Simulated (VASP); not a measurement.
LiPd: single point with LDA

LiPd:

```
CELL_PARAMETERS angstrom
2.89360 0.00000 0.00000
0.00000 2.89360 0.00000
0.00000 0.00000 2.89360
ATOMIC_POSITIONS crystal
Li 0.00000 0.00000 0.00000
Pd 0.50000 0.50000 0.50000
```

```yaml
Program: VASP 6.6.1
Task: single point
Functional: LDA
Potentials_or_basis: VASP PAW LDA potentials, release 64 (Li_sv, Pd)
Cutoff: 520 eV
k_mesh: 11 × 11 × 11
Occupations: fermi-dirac, width 0.05 eV
Spin: no spin polarisation
```

```json
{
 "Band gap on the k mesh": "none (metal or under the smearing width)"
}
```

Levels at points of the mesh, in eV from the Fermi level:
```
           k point  band 3  band 4  band 5  band 6  band 7  band 8  band 9  band 10  band 11  band 12
(0.00, 0.00, 0.00)   -3.75   -3.75   -0.81   -0.81   -0.81    9.17    9.17     9.17    15.89    15.89
```

Wall time 6.1 s on 1 thread of Intel(R) Xeon(R) 6975P-C (Granite Rapids), with other jobs on the host, peak memory 0.13 GiB.
